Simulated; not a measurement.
# ZrOs (Pm-3m): equation of state

How stiff is ZrOs in PBE, and what volume does it want? The cell is scaled to several volumes.

All numbers are computed with an electronic-structure code; they aren't measurements. Logs are shortened: lines on timing, memory, paths and dates and some standing lists are left out, and cuts for length are marked.

### 1 The structure

Symmetry: Pm-3m, No. 221, cubic system. The conventional cell has a = 3.263 Å, b = 3.263 Å, c = 3.263 Å, α = 90.00°, β = 90.00°, γ = 90.00°. Os (site symmetry m-3m) is surrounded by 8 Zr at 2.83 Å. Around Zr (site symmetry m-3m) lie 8 Os at 2.83 Å.

### 2 Single point, PBE, 16.33 Å³/atom (volume scaled by 0.94)

Input file input.yaml:

```yaml
crystal:
  lattice:
    - [3.1963894727, 0.0, 0.0]
    - [0.0, 3.1963894727, 0.0]
    - [0.0, 0.0, 3.1963894727]
  atoms:
    - { symbol: Os, position: [0.0, 0.0, 0.0] }
    - { symbol: Zr, position: [0.5, 0.5, 0.5] }
hamiltonian:
  xc: pbe
  pseudopotentials: { kind: paw }
kpoints:
  mp_grid: { grid: [8, 8, 8] }
scf:
  occupations: { method: fermi_dirac, width: 0.05 }
output:
  forces: true
  stress: true
  eigenvalues: true
```

Potentials or basis: built-in PAW.

Started as:

```console
> dft run input.yaml --threads 2 --pin off --max-ram 5120MiB --backend cpu --events-out ev --progress --plain --runs-dir out
```

Standard output:

```text
Warning: RAYON_NUM_THREADS=2 ignored (pool sized by the plan → 2); use --threads N
Engine: dft, aarch64-unknown-linux-gnu
Pseudopotentials: kind: paw
Pseudopotential: Os, paw, valence charge 16, recommended cutoff 420 eV (normal), Os.paw
Pseudopotential: Zr, paw, valence charge 12, recommended cutoff 420 eV (normal), Zr.paw
Functional definition: PBE
  parameter kappa = 0.804
  parameter beta = 0.06672455060314922
  exchange = pbe_x(kappa = kappa, mu = beta*pi^2/3)
  correlation = pbe_c(beta = beta)
Crystal: 2 atoms, lattice volume = 32.657 Å³
Basis set: ecut = 420 eV, 619 PW (Γ), exchange–correlation on 48×48×48 points (8 copies of the dense FFT grid, shifted against one another)
Bands: 18, of which v1, the nominal top of the filled ones, is band 14 counted from 1 (13 counted from 0)
Symmetry: 48 space group operations
Space group: Pm-3m (ITA 221), of the structure as read, at distance tolerance 3.2e-5 Å
k-points: 35 of 512
Non-local potential: Os, projectors of the file, l = 0: 3, l = 1: 2, l = 2: 2, l = 3: 1
Non-local potential: Zr, projectors of the file, l = 0: 3, l = 1: 2, l = 2: 2, l = 3: 2
PAW form: soft (Blöchl's): semilocal exchange-correlation on the pseudo side does not see the compensation charge
PAW one-centre angular grid: Os, 590 points (default); XC on 64 Gauss nodes
PAW one-centre angular grid: Zr, 590 points (default); XC on 64 Gauss nodes
Initial density: superposition of atomic densities (neutral atoms: chi_scale 0, normalization atom), corrected by the library's trained network
Initial wavefunctions: pseudopotential atomic-orbital guess
Functional: x = pbe(κ = 0.804, μ = 0.2195149727645171), c = pbe(β = 0.06672455060314922)
SCF iter   1: F=—  HF=-15569.315671 eV  |F-HF|=—  |Δ(HF+E_count)|=         —  Δρ=2.36e-3  dr2=1.96e-3  ethr=1.77e-3  ⟨swp⟩=4.2  Hψ=2559  notcnv=0
preconditioner: auto → none  [metal: Δε(μ)=0.107 eV  Ē_g=13.384 eV  σ=0.050 eV  W_gap=0.44  n_scr=6 (ndim 8)  ℏωp=27.6 eV  f_vac=0.000  D(μ)=0.84/eV (n_scr^D=6)  sad-step TF]
SCF iter   2: F=—  HF=-15569.316199 eV  |F-HF|=—  |Δ(HF+E_count)|=   5.28e-4  Δρ=1.57e-3  dr2=1.12e-3  ethr=6.99e-6  ⟨swp⟩=2.1  Hψ=1086  notcnv=0
SCF iter   3: F=—  HF=-15569.316043 eV  |F-HF|=—  |Δ(HF+E_count)|=   1.56e-4  Δρ=2.34e-4  dr2=1.12e-5  ethr=3.99e-6  ⟨swp⟩=2.2  Hψ=895  notcnv=0
SCF iter   4: F=—  HF=-15569.316042 eV  |F-HF|=—  |Δ(HF+E_count)|=   1.18e-6  Δρ=6.45e-5  dr2=7.74e-7  ethr=4.00e-8  ⟨swp⟩=2.1  Hψ=1022  notcnv=0
iter 5 did not close the SCF: its close was put off for the readings that it lacked (scf_convergence_deferred on its scf_iter line)
SCF iter   5: F=-15569.316042 eV  HF=-15569.316042 eV  |F-HF|=3.97e-9  |Δ(HF+E_count)|=   2.02e-7  Δρ=1.03e-5  dr2=2.18e-8  ethr=2.76e-9  ⟨swp⟩=2.5  Hψ=935  notcnv=0
SCF iter   6: F=-15569.316042 eV  HF=-15569.316042 eV  |F-HF|=6.82e-10  |Δ(HF+E_count)|=   6.87e-9  Δρ=1.97e-6  dr2=1.09e-9  ethr=7.77e-11  ⟨swp⟩=2.0  Hψ=1938  notcnv=0
SCF 1 converged in 6 iterations: F = -15569.316042 eV  dr2 = 1.09e-9
SCF converged after 6 iterations
Free energy (F): -15569.316042 eV
Harris-Foulkes:  -15569.316042 eV  (|F-HF|=6.82e-10)
Internal energy: -15569.309680 eV  (E = F + TS)
E sigma→0 (E₀):  -15569.312861 eV
Entropy (-TS):   -0.006362 eV (-3.181 meV/atom)
Fermi energy:    21.448573 eV
--- Per-component energies (eV) ---
  E_band       = -143.408621
  E_kinetic    = 904.138774
  E_local      = -1451.074191  (includes V_loc(G=0)·N_el)
  E_nonlocal   = 77.592480
  E_hartree    = 547.808617
  E_xc         = -431.640290
  E_vxc        = -479.311607  (∫ρ·V_xc dr)
  E_paw        = -11966.107572  (= ΣΔE_a)
  E_vpaw       = -290.372280  (= ΣTr[D̂ρ^β])
  E_aug_tail   = -0.000041  (compensation charges beyond the density's cutoff)
  E_ewald      = -3250.027456
  E_smearing   = -0.006362  (= −TS)
  E_closure    = 0.000000  (closes the sum)
  Σ components = -15569.316042   (vs F -15569.316042, Δ=0.00e0)
--- Forces (eV/Å), atoms counted from 1 ---
  atom   1  Os    -0.00000000     0.00000000     0.00000000
  atom   2  Zr     0.00000000    -0.00000000     0.00000000
  max |Σ_I F_I| component: 2.46e-29 eV/Å
--- Stress (GPa, compression-positive) ---
       18.802502       0.000000       0.000000
        0.000000      18.802502       0.000000
        0.000000       0.000000      18.802502
  P = ⅓ Tr σ = 18.8025 GPa (188.025 kbar)
--- Band table (eV; the first three rows and the last of 35) ---
  k-point 0: bands = ["-64.6242", "-27.2212", "-24.0658", "-24.0658", "-24.0658", "-5.0745", "-5.0745", "-5.0745", "13.1196", "15.6828", "15.6828", "19.6095", "19.6095", "19.6095", "23.6226", "23.6226", "26.9475", "26.9475"]
  k-point 1: bands = ["-64.6237", "-27.2192", "-24.0731", "-24.0641", "-24.0641", "-5.1760", "-5.0727", "-5.0727", "13.4875", "15.8513", "15.9852", "19.5695", "19.5695", "19.7223", "23.1320", "23.7860", "25.6754", "25.6754"]
  k-point 2: bands = ["-64.6226", "-27.2145", "-24.0901", "-24.0599", "-24.0599", "-5.4138", "-5.0685", "-5.0685", "14.4915", "16.3355", "16.7425", "19.5090", "19.5090", "20.0266", "21.9651", "23.9846", "23.9894", "23.9894"]
  k-point 34: bands = ["-64.6146", "-27.0632", "-24.1482", "-24.1482", "-24.1482", "-5.5788", "-5.5788", "-5.5788", "18.3269", "18.3269", "18.3269", "19.0390", "19.0390", "19.0390", "22.0324", "22.0324", "25.6652", "27.0033"]
```

Run time: 0.77 s. Hardware: 2 threads of Arm Neoverse V1, shared host; peak memory 0.3 GiB.

What came out:

- Free energy: -15569.3160 eV
- Pressure: 18.8 GPa
- Band gap on the k mesh: none (metal or under the smearing width)

### 3 Single point, PBE, 16.68 Å³/atom (volume scaled by 0.96)

Changes to input.yaml since step 2:

```diff
@@ -2,5 +2,5 @@
   lattice:
-    - [3.1963894727, 0.0, 0.0]
-    - [0.0, 3.1963894727, 0.0]
-    - [0.0, 0.0, 3.1963894727]
+    - [3.2188999994, 0.0, 0.0]
+    - [0.0, 3.2188999994, 0.0]
+    - [0.0, 0.0, 3.2188999994]
   atoms:
```

Potentials or basis: built-in PAW.

Started as:

```console
> dft run input.yaml --threads 2 --pin off --max-ram 5120MiB --backend cpu --events-out ev --progress --plain --runs-dir out
```

Run time: 0.75 s. Hardware: 2 threads of Arm Neoverse V1, shared host; peak memory 0.3 GiB.

Results (log left out):

```
Free energy            : -15569.3853 eV
Pressure               : 13.2 GPa
Band gap on the k mesh : none (metal or under the smearing width)
```

### 4 Single point, PBE, 17.02 Å³/atom (volume scaled by 0.98)

Changes to input.yaml since step 3:

```diff
@@ -2,5 +2,5 @@
   lattice:
-    - [3.2188999994, 0.0, 0.0]
-    - [0.0, 3.2188999994, 0.0]
-    - [0.0, 0.0, 3.2188999994]
+    - [3.2411000113, 0.0, 0.0]
+    - [0.0, 3.2411000113, 0.0]
+    - [0.0, 0.0, 3.2411000113]
   atoms:
```

Potentials or basis: built-in PAW.

Started as:

```console
> dft run input.yaml --threads 2 --pin off --max-ram 5120MiB --backend cpu --events-out ev --progress --plain --runs-dir out
```

Standard output:

```text
Warning: RAYON_NUM_THREADS=2 ignored (pool sized by the plan → 2); use --threads N
Engine: dft, aarch64-unknown-linux-gnu
Pseudopotentials: kind: paw
Pseudopotential: Os, paw, valence charge 16, recommended cutoff 420 eV (normal), Os.paw
Pseudopotential: Zr, paw, valence charge 12, recommended cutoff 420 eV (normal), Zr.paw
Functional definition: PBE
  parameter kappa = 0.804
  parameter beta = 0.06672455060314922
  exchange = pbe_x(kappa = kappa, mu = beta*pi^2/3)
  correlation = pbe_c(beta = beta)
Crystal: 2 atoms, lattice volume = 34.047 Å³
Basis set: ecut = 420 eV, 691 PW (Γ), exchange–correlation on 48×48×48 points (8 copies of the dense FFT grid, shifted against one another)
Bands: 18, of which v1, the nominal top of the filled ones, is band 14 counted from 1 (13 counted from 0)
Symmetry: 48 space group operations
[... 34 lines left out ...]
  E_vxc        = -477.664441  (∫ρ·V_xc dr)
  E_paw        = -11965.737935  (= ΣΔE_a)
  E_vpaw       = -289.906969  (= ΣTr[D̂ρ^β])
  E_aug_tail   = -0.000043  (compensation charges beyond the density's cutoff)
  E_ewald      = -3205.193765
  E_smearing   = -0.006354  (= −TS)
  E_closure    = 0.000000  (closes the sum)
  Σ components = -15569.431621   (vs F -15569.431621, Δ=0.00e0)
--- Forces (eV/Å), atoms counted from 1 ---
  atom   1  Os    -0.00000000     0.00000000     0.00000000
  atom   2  Zr     0.00000000    -0.00000000     0.00000000
  max |Σ_I F_I| component: 4.48e-29 eV/Å
--- Stress (GPa, compression-positive) ---
        8.187944       0.000000       0.000000
        0.000000       8.187944       0.000000
        0.000000       0.000000       8.187944
  P = ⅓ Tr σ = 8.1879 GPa (81.879 kbar)
--- Band table (eV; the first three rows and the last of 35) ---
  k-point 0: bands = ["-65.5978", "-28.3178", "-25.0240", "-25.0240", "-25.0240", "-6.1788", "-6.1788", "-6.1788", "12.2919", "15.0067", "15.0067", "18.7025", "18.7025", "18.7025", "22.5411", "22.5411", "25.6750", "25.6750"]
  k-point 1: bands = ["-65.5974", "-28.3153", "-25.0310", "-25.0225", "-25.0225", "-6.2656", "-6.1768", "-6.1768", "12.6407", "15.1683", "15.2850", "18.6632", "18.6632", "18.8094", "22.0893", "22.6894", "24.4839", "24.4839"]
  k-point 2: bands = ["-65.5965", "-28.3095", "-25.0477", "-25.0191", "-25.0191", "-6.4695", "-6.1721", "-6.1721", "13.5983", "15.6322", "15.9760", "18.6004", "18.6004", "19.0974", "21.0034", "22.8432", "22.8911", "22.8911"]
  k-point 34: bands = ["-65.5902", "-28.1862", "-25.0934", "-25.0934", "-25.0934", "-6.6121", "-6.6121", "-6.6121", "17.4041", "17.4041", "17.4041", "18.1570", "18.1570", "18.1570", "20.9732", "20.9732", "24.3944", "25.7459"]
```

Run time: 0.76 s. Hardware: 2 threads of Arm Neoverse V1, shared host; peak memory 0.31 GiB.

Results:

- Free energy: -15569.4316 eV
- Pressure: 8.2 GPa
- Band gap on the k mesh: none (metal or under the smearing width)

### 5 Single point, PBE, 17.37 Å³/atom

Changes to input.yaml since step 4:

```diff
@@ -2,5 +2,5 @@
   lattice:
-    - [3.2411000113, 0.0, 0.0]
-    - [0.0, 3.2411000113, 0.0]
-    - [0.0, 0.0, 3.2411000113]
+    - [3.263, 0.0, 0.0]
+    - [0.0, 3.263, 0.0]
+    - [0.0, 0.0, 3.263]
   atoms:
@@ -19 +19,5 @@
   eigenvalues: true
+  write_density: true
+  write_potential: true
+  elf: true
+  volumetric_format: npy
```

Started as:

```console
> dft run input.yaml --threads 2 --pin off --max-ram 5120MiB --backend cpu --events-out ev --progress --plain --runs-dir out
```

Run time: 0.99 s. Hardware: 2 threads of Arm Neoverse V1, shared host; peak memory 0.31 GiB.

It converged, with:

```yaml
Free_energy: -15569.4570 eV
Pressure: 3.6 GPa
Band_gap_on_the_k_mesh: none (metal or under the smearing width)
```

### 6 Single point, PBE, 17.72 Å³/atom (volume scaled by 1.02)

Changes to input.yaml since step 5:

```diff
@@ -2,5 +2,5 @@
   lattice:
-    - [3.263, 0.0, 0.0]
-    - [0.0, 3.263, 0.0]
-    - [0.0, 0.0, 3.263]
+    - [3.2846099013, 0.0, 0.0]
+    - [0.0, 3.2846099013, 0.0]
+    - [0.0, 0.0, 3.2846099013]
   atoms:
@@ -19,5 +19 @@
   eigenvalues: true
-  write_density: true
-  write_potential: true
-  elf: true
-  volumetric_format: npy
```

Potentials or basis: built-in PAW.

Started as:

```console
> dft run input.yaml --threads 2 --pin off --max-ram 5120MiB --backend cpu --events-out ev --progress --plain --runs-dir out
```

Wall time 0.78 s (2 threads of Arm Neoverse V1, shared host); peak memory 0.31 GiB.

Results (log left out):

- Free energy: -15569.4631 eV
- Pressure: -0.7 GPa
- Band gap on the k mesh: none (metal or under the smearing width)

### 7 Single point, PBE, 18.07 Å³/atom (volume scaled by 1.04)

Changes to input.yaml since step 6:

```diff
@@ -2,5 +2,5 @@
   lattice:
-    - [3.2846099013, 0.0, 0.0]
-    - [0.0, 3.2846099013, 0.0]
-    - [0.0, 0.0, 3.2846099013]
+    - [3.3059391347, 0.0, 0.0]
+    - [0.0, 3.3059391347, 0.0]
+    - [0.0, 0.0, 3.3059391347]
   atoms:
@@ -19 +19,5 @@
   eigenvalues: true
+  write_density: true
+  write_potential: true
+  elf: true
+  volumetric_format: npy
```

Started as:

```console
> dft run input.yaml --threads 2 --pin off --max-ram 5120MiB --backend cpu --events-out ev --progress --plain --runs-dir out
```

It took 1.1 s on 2 threads of Arm Neoverse V1, shared host; peak memory 0.31 GiB.

The run converged. Its results:

```
Free energy            : -15569.4517 eV
Pressure               : -4.5 GPa
Band gap on the k mesh : none (metal or under the smearing width)
```

### 8 Single point, PBE, 18.41 Å³/atom (volume scaled by 1.06)

Changes to input.yaml since step 7:

```diff
@@ -2,5 +2,5 @@
   lattice:
-    - [3.3059391347, 0.0, 0.0]
-    - [0.0, 3.3059391347, 0.0]
-    - [0.0, 0.0, 3.3059391347]
+    - [3.3269966396, 0.0, 0.0]
+    - [0.0, 3.3269966396, 0.0]
+    - [0.0, 0.0, 3.3269966396]
   atoms:
```

Started as:

```console
> dft run input.yaml --threads 2 --pin off --max-ram 5120MiB --backend cpu --events-out ev --progress --plain --runs-dir out
```

Wall time 1 s (2 threads of Arm Neoverse V1, shared host); peak memory 0.31 GiB.

It converged, with:

| Item | Value |
| --- | --- |
| Free energy | -15569.4245 eV |
| Pressure | -8.0 GPa |
| Band gap on the k mesh | none (metal or under the smearing width) |

### 9 Equation of state, PBE

Potentials or basis: built-in PAW.

No new run: the results of the series are fitted here.

What came out:

```yaml
Equilibrium_volume: 17.66 Å³/atom
Bulk_modulus: 208 GPa
Pressure_derivative_of_the_bulk_modulus: 3.6
```

Energy against volume, from the lowest point:
```csv
volume (Å³/atom),energy (meV/atom)
16.329,73.53
16.676,38.89
17.023,15.74
17.371,3.06
17.718,0.00
18.066,5.68
18.413,19.32
```

Spin-orbit coupling is left out, which matters for the levels of Os. Zero-point motion and thermal expansion aren't in these numbers.
